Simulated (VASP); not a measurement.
**Dy3AlC under changes of volume**

One of the cells (23.567 Å³/atom); the others are scaled copies at fixed shape and fractional positions:

```
Dy Al C
1.0
     4.90259    0.00000    0.00000
     0.00000    4.90259    0.00000
     0.00000    0.00000    4.90259
Dy Al C
3 1 1
Direct
  0.50000 0.50000 0.00000
  0.50000 0.00000 0.50000
  0.00000 0.50000 0.50000
  0.00000 0.00000 0.00000
  0.50000 0.50000 0.50000
```

The cell comes from a database or a generator and needn't be the stable form of this composition.

- Program: VASP 6.6.1
- Functional: PBE
- Potentials or basis: VASP PAW PBE potentials, release 64 (Dy, Al, C)
- Cutoff: 520 eV
- k mesh: 6 × 6 × 6
- Occupations: fermi-dirac, width 0.05 eV
- Spin: collinear spin, ferromagnetic start
- Starting moments: [5.0, 5.0, 5.0, 0.0, 0.0] μB

```csv
volume (Å³/atom),energy over the lowest point (meV/atom),pressure (GPa),moment (μB per cell)
21.719,28.39,5.6,15.06
22.181,14.82,3.8,15.07
22.643,5.86,2.3,15.07
23.567,0.00,-0.3,15.05
24.029,?,?,?
24.491,7.86,-2.4,15.03
```

What does the run at 24.029 Å³/atom give?

Energy over the lowest point 2.36 meV/atom; pressure -1.4 GPa; moment 15.04 μB per cell.

Worked out: A Birch-Murnaghan fit of order 3 (a polynomial in V^(-2/3)) to the other rows has its minimum at 23.47 Å³/atom with B0 = V·E''(V) = 61 GPa and B' = 4.0. It gives 2.38 meV/atom at 24.029 Å³/atom, against the run's 2.36, and -dE/dV = -1.4 GPa, against -1.4. A parabola through the other rows of the moment, of slope -0.0292 μB per Å³/atom there, gives 15.04 μB, against the run's 15.04.

Energies are extrapolated to zero smearing.

Caveats: the magnetic or orbital state may not be the lowest; without U or exact exchange the f levels are misplaced, which can close gaps and shift moments and volumes.

Run times: 6 timed runs behind this (PBE equation of state; inputs of 5 atoms) took 5.3 to 11 min of wall time each (median 5.9 min), on one MPI rank of Intel Xeon 6975P-C (Granite Rapids). Launch command: `mpirun -np 1 vasp_std > vasp.out`. The hosts were shared, so the times are rough.
